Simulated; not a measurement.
**Calculated ²⁷Al NMR of the central transition for Al₃NO₃**

Cell: a Materials Project structure (computed, not necessarily an observed phase), taken as it stands.

Space group R-3m:H (No. 166); a = 5.6616, c = 14.0922 Å, γ = 120.00°.

```
site  Wyckoff  site symmetry       x       y       z
 Al1       6c             3m  0.0000  0.0000  0.8667
 Al3       3b            -3m  0.0000  0.0000  0.5000
 Al4       9e           .2/m  0.1667  0.8333  0.3333
   N       6c             3m  0.0000  0.0000  0.2631
   O      18h             .m  0.8418  0.1582  0.4177
```

One atom of each set is listed; the run and its k-mesh use a cell of 14 atoms with edges of 5.72, 5.72, 5.72 Å.

Computed with an electronic-structure code: DFT, PBE, plane waves and PAW, scalar-relativistic, 420 eV cutoff, Γ-centred 5×5×5 k-points, Fermi–Dirac smearing 0.02 eV.

²⁷Al has I = 5/2 and Q = 146.6 mb (Pyykkö 2018); at 11.7 T its Larmor frequency is ν₀ = 129.9 MHz. Only the quadrupole interaction is simulated: positions count from each site's isotropic chemical shift, and J coupling is left out, as are shift anisotropy and dipolar coupling, which fast spinning averages.

The Al sites: Al1 (2 atoms; 1 N at 1.83 Å, 3 O at 1.85 Å); Al3 (1 atom; 6 O at 1.94 Å); Al4 (3 atoms; 2 N at 1.91 Å, 4 O at 1.99 Å).

Fitted components of the simulated spectrum:

```json
{"component": "A", "|C_Q| (MHz)": "0.333", "η": "0.00"}
{"component": "B", "|C_Q| (MHz)": "11.0", "η": "0.00"}
{"component": "C", "|C_Q| (MHz)": "19.6", "η": "0.05"}
```

Q: Which site most likely gives which component?

A: By the calculation, A is Al3, B is Al1, C is Al4. An axis of threefold or higher order runs through Al3 and Al1, so V_zz lies along it and η is zero. Like point charges on the first shell alone (each adding as 1/d³) would give another order (Al1 < Al3 < Al4): the kind of neighbour, the covalent part of each bond and the atoms beyond the first shell count as well.

The run behind this (14 atoms in its input) took 14 s (wall time) on one thread of Arm Neoverse V1, with a peak memory of 0.4 GiB. The command was `dft run input.yaml --threads 1 --pin off --max-ram 2560MiB --backend cpu --events-out ev --progress --plain --runs-dir out`. The host was shared with other jobs. The program was a development build.
